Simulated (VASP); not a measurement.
# Al2O3 (R-3) in VASP: notebook

The runs below take Al2O3 through relaxation of cell and atoms, atomic charges, electron localisation function, with PBE, PBEsol.

Everything below comes from runs of VASP 6.6.1. Logs are shortened: lines on timing, memory, paths and dates and some standing lists are left out, and cuts for length are marked.

## 1. The crystal as given

Symmetry: R-3, No. 148, trigonal system. The conventional cell has a = 4.798 Å, b = 4.798 Å, c = 13.388 Å, α = 90.00°, β = 90.00°, γ = 120.00°. Around Al (site symmetry 3) lie 6 O at 1.83 to 2.00 Å. Around Al (site symmetry -3) lie 6 O at 1.92 Å. Al (site symmetry -3) is surrounded by 6 O at 1.91 Å. Around O (site symmetry 1) lie 4 Al at 1.83 to 2.00 Å.

Measurements of this composition are mostly on another form, of space group No. 167.

## 2. Relaxation of cell and atoms, PBE, target pressure 20 GPa, at which the enthalpy is minimised

The input, INCAR:

```
PREC = Accurate
ENCUT = 600
EDIFF = 1E-6
ISMEAR = -1
SIGMA = 0.05
LREAL = F
LASPH = T
NELM = 60
ALGO = Normal
ISIF = 3
LWAVE = F
LCHARG = F
GGA = PE
IBRION = 2
NSW = 40
EDIFFG = -0.01
PSTRESS = 200
```

The input, KPOINTS:

```
regular mesh
0
Gamma
  5 5 5
```

The input, POSCAR:

```
Al2O3
1.0
    2.3988000139      1.3849478338      4.4627087000
   -2.3988000139      1.3849478338      4.4627087000
    0.0000000000     -2.7698956675      4.4627087000
Al O
4 6
Direct
    0.6931981500      0.6931981500      0.6931981500
    0.3068018500      0.3068018500      0.3068018500
    0.5000000000      0.5000000000      0.5000000000
    0.0000000000      0.0000000000      0.0000000000
    0.1079725200      0.3960377100      0.7203614700
    0.2796385300      0.8920274800      0.6039622900
    0.6039622900      0.2796385300      0.8920274800
    0.3960377100      0.7203614700      0.1079725200
    0.7203614700      0.1079725200      0.3960377100
    0.8920274800      0.6039622900      0.2796385300
```

Potentials or basis: VASP PAW PBE potentials, release 64 (Al, O).

On the command line:

```bash
$ cat potpaw_PBE.64/Al/POTCAR potpaw_PBE.64/O/POTCAR > POTCAR
$ mpirun -np 1 vasp_std > vasp.out
```

OUTCAR:

```text
PREC = Accurate
   ENCUT = 600
   EDIFF = 1E-6
   ISMEAR = -1
   LREAL = F
   LASPH = T
   NELM = 60
   ISIF = 3
   GGA = PE
   IBRION = 2
   NSW = 40
   EDIFFG = -0.01
   PSTRESS = 200

 ion  position               nearest neighbor table
   1  0.693  0.693  0.693-   5 1.83   8 1.83   9 1.83  10 2.00   6 2.00   7 2.00   3 2.59   4 2.79
                             4 2.79   4 2.79   2 2.86   2 2.86   2 2.86   3 3.35   3 3.35   3 3.35
   2  0.307  0.307  0.307-  10 1.83   7 1.83   6 1.83   5 2.00   9 2.00   8 2.00   3 2.59   4 2.79
                             4 2.79   4 2.79   1 2.86   1 2.86   1 2.86   3 3.35   3 3.35   3 3.35
   3  0.500  0.500  0.500-   7 1.92   8 1.92   6 1.92   9 1.92   5 1.92  10 1.92   1 2.59   2 2.59
                             2 3.35   1 3.35   2 3.35   2 3.35   1 3.35   1 3.35
   4  0.000  0.000  0.000-   7 1.91   8 1.91   6 1.91   9 1.91   5 1.91  10 1.91   1 2.79   1 2.79
                             2 2.79   2 2.79   1 2.79   2 2.79
   5  0.108  0.396  0.720-   1 1.83   4 1.91   3 1.92   2 2.00
   6  0.280  0.892  0.604-   2 1.83   4 1.91   3 1.92   1 2.00
   7  0.604  0.280  0.892-   2 1.83   4 1.91   3 1.92   1 2.00
   8  0.396  0.720  0.108-   1 1.83   4 1.91   3 1.92   2 2.00
   9  0.720  0.108  0.396-   1 1.83   4 1.91   3 1.92   2 2.00
  10  0.892  0.604  0.280-   2 1.83   4 1.91   3 1.92   1 2.00

  LATTYP: Found a trigonal (rhomboedric) cell.
 ALAT       =     5.2524366679
 COS(alpha) =     0.5828459811

  Lattice vectors:

 A1 = (   2.3988000139,   1.3849478338,   4.4627087000)
 A2 = (  -2.3988000139,   1.3849478338,   4.4627087000)
 A3 = (   0.0000000000,  -2.7698956675,   4.4627087000)

Analysis of symmetry for initial positions (statically):
=====================================================================
 Subroutine PRICEL returns:
 Original cell was already a primitive cell.

 Routine SETGRP: Setting up the symmetry group for a
 trigonal (rhombohedral) supercell.

 Subroutine GETGRP returns: Found  6 space group operations
 (whereof  6 operations were pure point group operations)
 out of a pool of 12 trial point group operations.

The static configuration has the point symmetry S_6 .

Analysis of symmetry for dynamics (positions and initial velocities):
=====================================================================
 Subroutine PRICEL returns:
 Original cell was already a primitive cell.

 Routine SETGRP: Setting up the symmetry group for a
 trigonal (rhombohedral) supercell.

 Subroutine GETGRP returns: Found  6 space group operations
 (whereof  6 operations were pure point group operations)
 out of a pool of 12 trial point group operations.

The dynamic configuration has the point symmetry S_6 .

 Subroutine INISYM returns: Found  6 space group operations
 (whereof  6 operations are pure point group operations),
 and found     1 'primitive' translations

----------------------------------------------------------------------------------------

                                     Primitive cell

  volume of cell :      88.9564

  direct lattice vectors                    reciprocal lattice vectors
     2.398800014  1.384947834  4.462708700     0.208437551  0.120341476  0.074693052
    -2.398800014  1.384947834  4.462708700    -0.208437551  0.120341476  0.074693052
     0.000000000 -2.769895668  4.462708700     0.000000000 -0.240682952  0.074693052

  length of vectors
     5.252436668  5.252436668  5.252436668     0.252006618  0.252006618  0.252006618

  position of ions in fractional coordinates (direct lattice)
     0.693198150  0.693198150  0.693198150
     0.306801850  0.306801850  0.306801850
     0.500000000  0.500000000  0.500000000
     0.000000000  0.000000000  0.000000000
     0.107972520  0.396037710  0.720361470
     0.279638530  0.892027480  0.603962290
     0.603962290  0.279638530  0.892027480
     0.396037710  0.720361470  0.107972520
     0.720361470  0.107972520  0.396037710
     0.892027480  0.603962290  0.279638530

  ion indices of the primitive-cell ions
   primitive index   ion index
                 1           1
                 2           2
                 3           3
                 4           4
                 5           5
                 6           6
                 7           7
                 8           8
                 9           9
                10          10

----------------------------------------------------------------------------------------

 KPOINTS: regular mesh

Automatic generation of k-mesh.
 Grid dimensions read from file:
 generate k-points for:    5    5    5

 Generating k-lattice:

  Cartesian coordinates                     Fractional coordinates (reciprocal lattice)
     0.041687510  0.024068295  0.014938610     0.200000000  0.000000000  0.000000000
    -0.041687510  0.024068295  0.014938610     0.000000000  0.200000000  0.000000000
     0.000000000 -0.048136590  0.014938610     0.000000000  0.000000000  0.200000000

  Length of vectors
     0.050401324  0.050401324  0.050401324

  Shift w.r.t. Gamma in fractional coordinates (k-lattice)
     0.000000000  0.000000000  0.000000000

 Subroutine IBZKPT returns following result:
 ===========================================

 Found     23 irreducible k-points:

 Following reciprocal coordinates:
            Coordinates               Weight
  0.000000  0.000000  0.000000      1.000000
  0.200000  0.000000  0.000000      6.000000
  0.400000  0.000000  0.000000      6.000000
  0.200000  0.200000  0.000000      6.000000
  0.400000  0.200000  0.000000      6.000000
 -0.400000 -0.000000 -0.200000      6.000000
[... 15 lines left out ...]
  0.400000  0.400000  0.400000      2.000000
 -0.400000  0.400000  0.400000      6.000000
   k-points           NKPTS =     23   k-points in BZ     NKDIM =     23   number of bands    NBANDS=     30
   number of dos      NEDOS =    301   number of ions     NIONS =     10
   total plane-waves  NPLWV =  74088
   dimension x,y,z NGX =    42 NGY =   42 NGZ =   42
   dimension x,y,z NGXF=    84 NGYF=   84 NGZF=   84
   ions per type =               4   6
   NGX,Y,Z   is equivalent  to a cutoff of  13.29, 13.29, 13.29 a.u.
   NGXF,Y,Z  is equivalent  to a cutoff of  26.59, 26.59, 26.59 a.u.
 SYSTEM =  unknown system
   PREC   = accura    normal or accurate (medium, high low for compatibility)
   ISTART =      0    job   : 0-new  1-cont  2-samecut
   ICHARG =      2    charge: 1-file 2-atom 10-const
   ISPIN  =      1    spin polarized calculation?
   LNONCOLLINEAR =      F non collinear calculations
   LSORBIT =      F    spin-orbit coupling
   LASPH  =      T    aspherical Exc in radial PAW
   ENCUT  =  600.0 eV  44.10 Ry    6.64 a.u.  10.49 10.49 10.49*2*pi/ulx,y,z
   NELM   =     60;   NELMIN=  2; NELMDL= -5     # of ELM steps
   EDIFF  = 0.1E-05   stopping-criterion for ELM
   LREAL  =      F    real-space projection
   EDIFFG = -.1E-01   stopping-criterion for IOM
   NSW    =     40    number of steps for IOM
   IBRION =      2    ionic relax: 0-MD 1-quasi-New 2-CG
   NFREE  =      1    steps in history (QN), initial steepest desc. (CG)
   ISIF   =      3    stress and relaxation
   ISYM   =      2    0-nonsym 1-usesym 2-fastsym
   POTIM  = 0.5000    time-step for ionic-motion
   TEBEG  =    0.0;   TEEND  =   0.0 temperature during run
   PSTRESS=  200.0 pullay stress
   NELECT =      48.0000    total number of electrons
   NUPDOWN=      -1.0000    fix difference up-down
   EMIN   =  10.00;   EMAX   =-10.00  energy-range for DOS
   EFERMI =   0.00;   METHOD = LEGACY
   ISMEAR =    -1;   SIGMA  =   0.05  broadening in eV -4-tet -1-fermi 0-gaus
   EFERMI_NEDOS =   21; number of points for ismear=-14 and -15
   IALGO  =     38    algorithm
   IMIX   =      4    mixing-type and parameters
     AMIX     =   0.40;   BMIX     =  1.00
     AMIX_MAG =   1.60;   BMIX_MAG =  1.00
  volume/ion in A,a.u.               =       8.90        60.03
  Fermi-wavevector in a.u.,A,eV,Ry     =   1.332793  2.518614 24.168548  1.776338
  Thomas-Fermi vector in A             =   2.461701
   LORBIT       =      0    0 simple, 1 ext, 2 COOP (PROOUT), +10 PAW based schemes
   GGA     = PE    functional components
   LHFCALC =     F    Hartree Fock is set to
   AEXX    =    0.0000 exact exchange contribution
   IVDW    =     0    specifies the selected vdW correction
   LEPSILON=     F    determine dielectric tensor
   LRPA    =     F    only Hartree local field effects (RPA)
 conjugate gradient relaxation of ions
 non-spin polarized calculation
  energy-cutoff  :      600.00
  volume of cell :       88.96
 maximum number of plane-waves:      3000
 NGX is ok and might be reduce to    42
   NGX = 21   NGY = 21   NGZ = 21

--------------------------------------- Ionic step        1  -------------------------------------------

 number of electron      47.9999995 magnetization

 Free energy of the ion-electron system (eV)
  ---------------------------------------------------
  ext. energy  EPLUGINS =         0.00000000
  ---------------------------------------------------
  free energy    TOTEN  =       -74.09765759 eV

  energy without entropy =      -74.09765759  energy(sigma->0) =      -74.09765759

------------------------ aborting loop because EDIFF is reached ----------------------------------------

  FORCE on cell =-STRESS in cart. coord.  units (eV):
  Direction    XX          YY          ZZ          XY          YZ          ZX
  --------------------------------------------------------------------------------------
  -------------------------------------------------------------------------------------
  Total        4.3019423      4.3019423      4.1109957     -0.0000000      0.0000000      0.0000000
  in kB       77.4814813     77.4814813     74.0423769     -0.0000002      0.0000000      0.0000000
  external PRESSURE =    -123.6648868 kB  Pullay stress =     200.0000000 kB
[... 121 lines left out ...]
  energy  without entropy=      -73.7396144527  energy(sigma->0) =      -73.73961445

  enthalpy is  TOTEN    =       -63.1715044552 eV   P V=       10.5681099976

[... ionic steps 4 to 7 ...]

--------------------------------------- Ionic step        8  -------------------------------------------

 number of electron      48.0000002 magnetization

------------------------ aborting loop because EDIFF is reached ----------------------------------------
[... 87 lines left out ...]
--------------------------------------- Ionic step       10  -------------------------------------------

 number of electron      48.0000001 magnetization

 Free energy of the ion-electron system (eV)
  ---------------------------------------------------
  ext. energy  EPLUGINS =         0.00000000
  ---------------------------------------------------
  free energy    TOTEN  =       -73.71164772 eV

  energy without entropy =      -73.71164772  energy(sigma->0) =      -73.71164772

 E-fermi :   7.2292     XC(G=0): -11.6493

 val. band max:        6.1633143719   @ k =   0.0000   0.0000   0.0000
 cond. band min:      12.7121598270   @ k =   0.0000   0.0000   0.0000
 fundamental gap:      6.5488454552
 Fermi energy:         7.2292144657

 k-point     1 :       0.0000    0.0000    0.0000
  band No.  band energies     occupation
      1     -13.4708      2.00000
      2     -10.8861      2.00000
      3     -10.5701      2.00000
      4     -10.5701      2.00000
      5     -10.5108      2.00000
      6     -10.5108      2.00000
[... 789 lines left out ...]
  energy  without entropy=      -73.7116477223  energy(sigma->0) =      -73.71164772

  enthalpy is  TOTEN    =       -63.2166256200 eV   P V=       10.4950221023

 reached required accuracy - stopping structural energy minimisation
```

Run time: 4.4 min. Hardware: 1 thread of Intel Xeon 6975P-C (Granite Rapids), shared host; peak memory 0.29 GiB.

Results:

```
Free energy                                            : -73.7116 eV
Relaxed volume                                         : 8.41 Å³/atom
Relaxed cell                                           : a = 5.128 Å, b = 5.128 Å, c = 5.128 Å, α = 54.92°, β = 54.92°, γ = 54.92°
Space group after relaxing (to 0.05 Å)                 : R-3 (No. 148)
Energy change on relaxing (the enthalpy is what falls) : +38.6 meV/atom
Ionic steps                                            : 10
Pressure after relaxing                                : 20.1 GPa
Largest force after relaxing                           : 0.005 eV/Å
Band gap on the k mesh                                 : 6.55 eV, direct
```

Forces on the atoms (eV/Å):
```
Al   0.000  0.000  0.002
Al   0.000  0.000 -0.002
Al   0.000  0.000  0.000
Al   0.000  0.000  0.000
O    0.004 -0.003  0.002
O    0.000 -0.005 -0.002
O    0.005  0.002 -0.002
O   -0.005 -0.002  0.002
O    0.000  0.005  0.002
O   -0.004  0.003 -0.002
```

The path:
```csv
step,energy change (eV),largest force (eV/Å),pressure (GPa),volume (Å³)
1,0.0000,0.2434,7.63,88.96
2,1.0862,0.7733,36.74,80.41
3,0.3580,0.4924,20.53,84.66
4,0.3763,0.2115,20.05,84.21
5,0.3798,0.2183,19.98,84.18
6,0.3841,0.1051,20.03,84.11
7,0.3839,0.1073,20.03,84.11
8,0.3824,0.0388,19.98,84.11
9,0.3823,0.0367,19.95,84.11
10,0.3860,0.0054,20.05,84.07
```

Final structure:
```
CELL_PARAMETERS angstrom
2.36464 1.36523 4.34052
-2.36464 1.36523 4.34052
0.00000 -2.73046 4.34052
ATOMIC_POSITIONS crystal
Al 0.69545 0.69545 0.69545
Al 0.30455 0.30455 0.30455
Al 0.50000 0.50000 0.50000
Al 0.00000 0.00000 0.00000
O 0.10879 0.39577 0.72605
O 0.27395 0.89121 0.60423
O 0.60423 0.27395 0.89121
O 0.39577 0.72605 0.10879
O 0.72605 0.10879 0.39577
O 0.89121 0.60423 0.27395
```

Levels at points of the mesh, in eV from the valence-band top:
| k point | band 22 | band 23 | band 24 | band 25 | band 26 | band 27 |
| --- | --- | --- | --- | --- | --- | --- |
| (0.00, 0.00, 0.00) | -0.10 | -0.10 | 0.00 | 6.55 | 9.22 | 11.46 |

Caveat: the cell is relaxed towards a set pressure, so the enthalpy falls and the energy may rise.

(Continued in part 2 of 3.)
